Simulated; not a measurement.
An input (plane waves, PAW) for EuZn2P2 that has something wrong with it:

```yaml
crystal:
  lattice:
    - [4.086742088899, -2.886762301813e-11, 0.0]
    - [-2.043371044424, 3.539222467716, 0.0]
    - [0.0, 0.0, 6.8450921778]
  atoms:
    - { symbol: Eu, position: [0.0, 0.0, 0.0], spin: 7.0, spin_axis: [0.0, 0.0, 1.0] }
    - { symbol: P, position: [0.6666666666667, 0.3333333333333, 0.7336042596] }
    - { symbol: P, position: [0.3333333333333, 0.6666666666667, 0.2663957404] }
    - { symbol: Zn, position: [0.6666666666667, 0.3333333333333, 0.3642262068] }
    - { symbol: Zn, position: [0.3333333333333, 0.6666666666667, 0.6357737932] }
basis:
  ecutwfc: 420
  ecutrho_ratio: 1
kpoints:
  mp_grid: { grid: [8, 8, 4] }
hamiltonian:
  xc: pbe
scf:
  occupations: { method: gaussian, width: 0.05 }
  max_iter: 60
output:
  forces: true
  stress: true
magnetization:
  noncollinear: true
  spin_orbit: true
```

Launched as:
```sh
dft run input.yaml --threads 4 --pin off --max-ram 7168MiB --backend cpu --events-out ev --progress --plain --runs-dir out
```

What is wrong with it?

A density cutoff of only 1 times the waves' cutoff, where the density, a product of two waves, needs 4 times. Against the sound input: basis.ecutrho_ratio: 4 → 1 (the cap on iterations is only a precaution).

What the program printed:

```
Warning: basis.ecutrho_ratio = 1 (ecutrho = 420 eV) is below the records' recommended 1680 eV
Warning: output.stress: scf.convergence.dr2_threshold = 1e-7 eV (the SCF's general default) is looser than the 5e-10 eV advised for a printed stress (1e-10 eV for each atom of the cell: 5). What an SCF threshold leaves in a stress goes as its square root, and in the free energy as the threshold itself, and one threshold admits the most on a small cell: of the crystals measured, under no hybrid fun
```

SCF trace (energy estimate counted from the last row; the run made several SCF loops, for ionic steps, more bands or searches for a lower state, numbered loop.iteration):
| iteration | ΔE (eV) | density residual (eV) | M (μB) |
| --- | --- | --- | --- |
| 1.1 | 0.421 | 9.70e0 | 6.90e0 |
| 1.2 | 8.182 | 3.37e0 | 6.92e0 |
| 1.3 | 5.168 | 1.06e0 | 6.94e0 |
| 1.4 | 2.232 | 1.92e-1 | 6.94e0 |
| 1.5 | 1.301 | 4.69e-2 | 6.95e0 |
| 1.6 | 0.531 | 4.66e-2 | 6.95e0 |
| 1.7 | 0.214 | 1.40e-2 | 6.94e0 |
| 1.8 | 0.093 | 9.52e-2 | 6.95e0 |
| 1.9 | 0.040 | 8.41e-4 | 6.95e0 |
| 1.10 | 0.020 | 6.77e-3 | 6.95e0 |
| 1.11 | 0.010 | 1.39e-2 | 6.95e0 |
| … | … | … | … |
| 1.19 | 0.000 | 1.84e-8 | 6.96e0 |
| 2.1 | 2.0e-06 | 3.10e-8 | 6.96e0 |
| 2.2 | 0.000 | 1.40e-8 | 6.96e0 |
| 2.3 | 0.000 | 8.78e-9 | 6.96e0 |

```
SCF 2 converged in 3 iterations: F = -16931.862188 eV  dr2 = 8.78e-9
SCF converged after 22 iterations (19 of them on 62 bands)
Magnetization: |M| = 6.9550 μB,  M = (+0.0000,  0.0000, +6.9550) μB
Absolute magnetization: 7.3885 μB (∫|m|, with the PAW one-centre terms)
  site 0: m = (+0.0000,  0.0000, +6.6249) μB, |m| = 6.6249 μB  (R = 1.23 Å)
  site 1: m = ( 0.0000, +0.0000, -0.0211) μB, |m| = 0.0211 μB  (R = 1.01 Å)
  site 2: m = (+0.0000, +0.0000, -0.0211) μB, |m| = 0.0211 μB  (R = 1.01 Å)
  site 3: m = ( 0.0000,  0.0000, +0.0079) μB, |m| = 0.0079 μB  (R = 1.01 Å)
  site 4: m = (+0.0000,  0.0000, +0.0079) μB, |m| = 0.0079 μB  (R = 1.01 Å)
Free energy (F): -16931.862188 eV
E sigma→0 (E₀):  -16931.860900 eV
Entropy (-TS):   -0.002576 eV (-0.515 meV/atom)
Fermi energy:    10.469804 eV
--- Forces (eV/Å), atoms counted from 1 ---
  atom   1  Eu     0.00000000     0.00000000     0.00000000
  atom   2  P      0.00000000     0.00000000     0.04882146
  atom   3  P      0.00000000     0.00000000    -0.04882146
  atom   4  Zn     0.00000000     0.00000000    -0.48176326
  atom   5  Zn     0.00000000     0.00000000     0.48176326
--- Stress (GPa, compression-positive) ---
       16.398379       0.000000       0.000000
        0.000000      16.398379       0.000000
        0.000000       0.000000      16.024458
  P = ⅓ Tr σ = 16.2737 GPa (162.737 kbar)
```

The run converged all the same; its pressure of 16 GPa shows the fault against the sound run's. Its energy lies -563 meV/atom from the sound one. Cost: 52 s on 4 threads of Arm Neoverse V2, with other jobs on the host, peak memory 1.1 GiB. The run before the change (PBE with spin–orbit coupling, 420 eV, 8×8×4 mesh) gave:

| run | P (GPa) | gap on the mesh (eV) | cell moment (μB) | largest force component (eV/Å) |
| --- | --- | --- | --- | --- |
| sound | 0.0 | metal | 6.95 | 0.006 |
| spoiled | 16.3 | metal | 6.96 | 0.482 |

The two runs also differ in their start: the sound one had the moments 6.96, 0.00, 0.00, 0.00, 0.00 μB typed, and went on from the state of an earlier run.

The chain of runs began from a structure of the Materials Project database, expanded in volume; all values here are this work's own. Such entries can be computed or ordered models and not known phases.

Of that run: Semilocal functionals without a Hubbard U often give a metal, as here, for f-electron compounds that are insulators. Only parallel moments were tried, so the real magnetic order may be another.

On the Eu 4f shell the spin moment is 6.71 μB and the orbital moment 0.24 μB, opposed to it, 6.47 μB net (projected on atomic orbitals, along the moments' axis).
